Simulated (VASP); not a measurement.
Te2Pd:

```
Te Pd
1.0
     4.03650    0.00000    0.00000
    -2.01825    3.49571    0.00000
     0.00000    0.00000    5.12620
Te Pd
2 1
Direct
  0.33333 0.66667 0.25000
  0.66667 0.33333 0.75000
  0.00000 0.00000 0.00000
```

```yaml
Program: VASP 6.6.1
Task: relaxation of cell and atoms
Functional: PBEsol
Dispersion: D3(BJ)
Potentials_or_basis: VASP PAW PBE potentials, release 64 (Te, Pd)
Cutoff: 520 eV
k_mesh: 9 × 9 × 6
Occupations: gaussian, width 0.02 eV
Spin: no spin polarisation
```

At the start: pressure -1.1 GPa; volume 24.11 Å³/atom.

Task: Where does the relaxation end?

Result: Over 20 steps the energy falls by 37.2 meV/atom and the volume is 22.74 Å³/atom (-5.7 %); space group P-3m1 (No. 164, to 0.05 Å).

Step by step:
```tsv
step	energy change (eV)	largest force (eV/Å)	pressure (GPa)	volume (Å³)
1	0.0000	0.7573	-1.06	72.33
2	-0.0598	0.6009	-0.42	70.67
3	-0.1040	0.2090	1.34	67.99
4	-0.0961	0.2235	-2.57	69.93
5	-0.1100	0.0305	-0.27	68.73
6	-0.1112	0.0027	-0.14	68.50
7	-0.1116	0.0048	-0.02	68.26
8	-0.1103	0.0605	0.28	67.79
9	-0.1116	0.0048	0.02	68.21
10	-0.1116	0.0074	0.04	68.16
11	-0.1116	0.0066	0.04	68.17
12	-0.1117	0.0108	-0.07	68.24
13	-0.1117	0.0090	-0.02	68.21
14	-0.1117	0.0092	-0.03	68.21
15	-0.1117	0.0002	0.01	68.20
16	-0.1117	0.0021	0.00	68.20
17	-0.1117	0.0016	0.01	68.20
18	-0.1117	0.0012	-0.01	68.22
19	-0.1117	0.0017	-0.01	68.21
20	-0.1117	0.0017	-0.01	68.21
```

Final structure:
```
Te Pd
1.0
     4.00746    0.00000    0.00000
    -2.00373    3.47056    0.00000
     0.00000    0.00000    4.90429
Te Pd
2 1
Direct
  0.33333 0.66667 0.27303
  0.66667 0.33333 0.72697
  0.00000 0.00000 0.00000
```

Caveat: the PAW data sets were made with another functional, which shifts forces and pressure a little; pairwise dispersion overbinds metals, which lowers pressure and volume.

Timing: the PBEsol+D3(BJ) cell relaxation behind this (3 atoms in its input) took 4.2 min (wall time) on 4 MPI ranks of AMD EPYC 7R13 (Zen 3). The command was `mpirun -np 4 vasp_std > vasp.out`. The host was shared, so the time is rough.
